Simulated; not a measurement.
Run this with the program through its Python package and show what comes out.

Script `strain.py`:
```python
"""A shear strain scan of AgBrO3."""

import warnings

import dft as az
import numpy as np

VECTORS = np.array([
    [2.806091, 1.620097, 2.832625],
    [-2.806091, 1.620097, 2.832625],
    [0.0, -3.240195, 2.832625],
])
SITES = [
    ("Ag", [0.959355, 0.959355, 0.959355]),
    ("Br", [0.493045, 0.493045, 0.493045]),
    ("O", [0.097181, 0.567592, 0.567592]),
    ("O", [0.567592, 0.567592, 0.097181]),
    ("O", [0.567592, 0.097181, 0.567592]),
]


def crystal_on(cell):
    crystal = az.Crystal(lattice=az.Lattice.of(cell))
    for symbol, position in SITES:
        crystal = crystal.atom(symbol, position)
    return crystal


def main() -> None:
    warnings.simplefilter("ignore", az.DeckWarning)

    # clamped ions: the fractional positions stay as typed
    values = np.linspace(-0.02, 0.02, 5)
    energies = []
    for d in values:
        strain = np.array([[0, d / 2, 0], [d / 2, 0, 0], [0, 0, 0]])
        cell = VECTORS @ (np.eye(3) + strain)
        base = (
            crystal_on(cell).calculation()
            .scf(tolerance=1e-05, self_checks="low")
            .basis(14 * az.Ha, density_ratio=8)
            .pseudopotentials("paw")
            .initial_density(normalization="atom")
            .functional("r2SCAN", dispersion="d3bj")
            .occupations("fermi_dirac", width=0.05)
            .kpoints(5, 5, 5)
        )
        data = base.run(threads=1).report
        energies.append(data["free_energy_ev"] / len(SITES))
        print(f"d = {d:+.4f}  F = {energies[-1]:.5f} eV/atom")
    energies = np.array(energies)

    for value, e in zip(values, energies):
        print(f"strain {value:7.3f}   E - Emin = {1000 * (e - energies.min()):9.3f} meV/atom")
    curvature = 2 * np.polyfit(values, energies, 3)[1]
    volume = abs(np.linalg.det(VECTORS)) / len(SITES)
    print(f"d2E/dd2 over the volume: {curvature / volume * 160.21766:.1f} GPa")


if __name__ == "__main__":
    main()
```

`python strain.py` gives:
```text
d = -0.0200  F = -2418.88706 eV/atom
d = -0.0100  F = -2418.88788 eV/atom
d = +0.0000  F = -2418.88820 eV/atom
d = +0.0100  F = -2418.88788 eV/atom
d = +0.0200  F = -2418.88706 eV/atom
strain  -0.020   E - Emin =     1.137 meV/atom
strain  -0.010   E - Emin =     0.318 meV/atom
strain   0.000   E - Emin =     0.000 meV/atom
strain   0.010   E - Emin =     0.318 meV/atom
strain   0.020   E - Emin =     1.137 meV/atom
d2E/dd2 over the volume: 58.0 GPa
```

Against the unstrained cell the energy per atom changes by +1.14 meV at one end of the scan and +1.14 meV at the other, and its second derivative over the volume is 58.0 GPa.

What to keep in mind:
- The settings weren't tested for convergence.
- The cutoff lies under the one recommended for these potentials.
- The dispersion term runs with damping parameters of another functional.
- Under the recommended cutoff a pressure can be off by several GPa, even in sign.
- The curvature belongs to this strain pattern and to the cell's stress; it equals a single elastic constant only for simple patterns.
- This cell is a computed structure, which may not be the phase found in nature.
- The ions keep their fractional positions (clamped ions).
- The script silences the warnings on its input, which a real study should read.
- Timing: 97 s on 1 thread of Arm Neoverse V2 (shared host), peak memory 0.67 GiB.
